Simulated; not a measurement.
**Varying the input for ScC**

All trials start from this input:

```yaml
crystal:
  lattice:
    - [0.0, 2.342873, 2.342873]
    - [2.342873, 0.0, 2.342873]
    - [2.342873, 2.342873, 0.0]
  atoms:
    - { symbol: Sc, position: [0.0, 0.0, 0.0] }
    - { symbol: C, position: [0.5, 0.5, 0.5] }
basis:
  ecutwfc: 420
kpoints:
  mp_grid: { grid: [8, 8, 8] }
hamiltonian:
  xc: pbe
scf:
  occupations: { method: gaussian, width: 0.1 }
output:
  forces: true
  stress: true
  eigenvalues: true
```

Command:

```bash
dft run input.yaml --threads 1 --pin off --max-ram 1331MiB --backend cpu --events-out ev --progress --plain --runs-dir out
```

The run converges in 6 SCF iterations on 29 irreducible k-points: pressure -0.23 GPa, no gap.

Settings here are deliberately varied, not converged. Each trial's input is given as a difference from the reference's; energies are extrapolated to zero smearing where there is one, and pressure is positive in compression.

Question: Trial 1 (origin moved):

```diff
 crystal:
   atoms:
-    - { symbol: Sc, position: [0.0, 0.0, 0.0] }
-    - { symbol: C, position: [0.5, 0.5, 0.5] }
+    - { symbol: Sc, position: [0.317, 0.142, 0.632], spin: 5.0 }
+    - { symbol: C, position: [0.817, 0.642, 1.132] }
 kpoints:
-  mp_grid: { grid: [8, 8, 8] }
+  mp_grid: { grid: [2, 2, 2] }
 scf:
-  occupations: { method: gaussian, width: 0.1 }
+  occupations: { method: cold, width: "0.005 Ry" }
+  lower_state_search: "off"
 output:
+  populations: true
+magnetization:
+  spin_polarized: true
```

What does the program give?

Answer: The run converges in 14 SCF iterations on 3 irreducible k-points: energy 242 meV per atom above the reference, pressure -1.89 GPa, no gap, cell moment 1.00 μB. It warns that the state wasn't tested for a lower one.

Question: Trial 2:

```diff
 crystal:
+  symmetry: { detect: false }
 kpoints:
-  mp_grid: { grid: [8, 8, 8] }
+  mp_grid: { grid: [2, 2, 2], shift: [0.25, 0.25, 0.25] }
 scf:
-  occupations: { method: gaussian, width: 0.1 }
+  occupations: { method: fermi_dirac, width: 0.015 }
+  mixing: { ndim: 3 }
+  initial_density: { chi_scale: 0, normalization: atom }
+  max_iter: 86
 output:
-  stress: true
+  stress: false
```

What happens?

Answer: The run converges in 7 SCF iterations on 8 irreducible k-points: energy 65.9 meV per atom above the reference, no gap.

Question: Trial 3:

```diff
 hamiltonian:
+  dispersion: rvv10
 scf:
+  max_iter: 96
```

How does this run end?

Answer: The program refuses the input:

```text
Error: inconsistent input (hamiltonian.dispersion, hamiltonian.xc): `dispersion: rvv10` has no transferable b for PBE exchange — Sabatini et al. (2013) fitted b=6.3 to rPW86, and the PBE refits of Peng & Perdew (2017) are task-dependent (b=6.6 S22 / b=10.0 layered). Use `xc: {exchange: rpw86 …
```

Question: Trial 4 (origin moved):

```diff
 crystal:
   atoms:
-    - { symbol: Sc, position: [0.0, 0.0, 0.0] }
-    - { symbol: C, position: [0.5, 0.5, 0.5] }
+    - { symbol: Sc, position: [0.805, 0.128, 0.999] }
+    - { symbol: C, position: [1.305, 0.628, 1.499] }
```

What does the program give?

Answer: The run converges in 6 SCF iterations on 29 irreducible k-points: the reference's energy to 0.01 meV per atom, pressure -0.23 GPa, no gap.

Question: Trial 5 (origin moved):

```diff
 crystal:
   atoms:
-    - { symbol: Sc, position: [0.0, 0.0, 0.0] }
-    - { symbol: C, position: [0.5, 0.5, 0.5] }
+    - { symbol: Sc, position: [0.113, 0.187, 0.31] }
+    - { symbol: C, position: [0.613, 0.687, 0.81] }
 kpoints:
-  mp_grid: { grid: [8, 8, 8] }
+  mp_grid: { kspacing: 0.98 }
 hamiltonian:
+  hubbard: { sites: [{ species: Sc, l: d, u_eff: 3.6 }] }
 scf:
-  occupations: { method: gaussian, width: 0.1 }
+  occupations: { method: methfessel_paxton, width: "0.005 Ry" }
+  n_extra_bands: 2
+  mixing: { algorithm: anderson, beta: 0.73 }
+  initial_density: { chi_scale: 0, normalization: atom }
+  max_iter: 66
```

How does this run end?

Answer: The run converges in 8 SCF iterations on 4 irreducible k-points: pressure 4.07 GPa, no gap. It warns that the count of filled bands differs between k-points. Under a U the state reached may not be the lowest.

Question: Trial 6:

```diff
 basis:
+  precision: f64
 scf:
-  occupations: { method: gaussian, width: 0.1 }
+  occupations: { method: tetrahedron }
+  max_iter: 30
+  convergence: { dr2_threshold: "1e-8 eV" }
```

What happens?

Answer: The run converges in 5 SCF iterations on 29 irreducible k-points: energy 7.36 meV per atom below the reference, pressure -0.50 GPa, no gap. It warns that the printed bands weren't solved further after the SCF; that the SCF threshold is loose for the stress; that forces and stress under tetrahedra may miss the energy's slope.

Question: Trial 7 (volume scaled):

```diff
 crystal:
   lattice:
-    - [0.0, 2.342873, 2.342873]
-    - [2.342873, 0.0, 2.342873]
-    - [2.342873, 2.342873, 0.0]
+    - [0.0, 2.3737038119, 2.3737038119]
+    - [2.3737038119, 0.0, 2.3737038119]
+    - [2.3737038119, 2.3737038119, 0.0]
 hamiltonian:
+  hubbard: { sites: [{ species: Sc, l: d, u_eff: 2.8 }] }
 scf:
+  n_extra_bands: 2
 output:
-  forces: true
+  forces: false
```

What does the program give?

Answer: The run converges in 7 SCF iterations on 29 irreducible k-points: pressure -1.25 GPa, no gap. It warns that the count of filled bands differs between k-points.

Question: Trial 8:

```diff
 kpoints:
-  mp_grid: { grid: [8, 8, 8] }
+  mp_grid: { grid: [8, 8, 8], shift: [1.5, 0, 0] }
 scf:
+  mixing: { algorithm: anderson, beta: 0.13 }
+  algorithm: fast
+  max_iter: 65
```

What happens?

Answer: The program refuses the input:

```text
Error: YAML parse error: error: line 18 column 14: unknown variant `fast`, expected one of auto, density_mixing, direct_min
```

Next try, with these keys changed back:

```diff
 scf:
-  algorithm: fast
```

The program refuses the input:

```text
Error: invalid value for `kpoints.mp_grid.shift`: each number counts steps of the mesh from Γ, half a step is 0.5 and a whole step moves no point: type 0.5 for a flag of 1, and leave whole steps out of any other number: each must be finite and in (-1, 1); got [1.5, 0, 0]
```

Next try, with these keys changed back:

```diff
 kpoints:
-  mp_grid: { grid: [8, 8, 8], shift: [1.5, 0, 0] }
+  mp_grid: { grid: [8, 8, 8] }
```

The run converges in 6 SCF iterations on 29 irreducible k-points: the reference's energy to 0.01 meV per atom, pressure -0.23 GPa, no gap.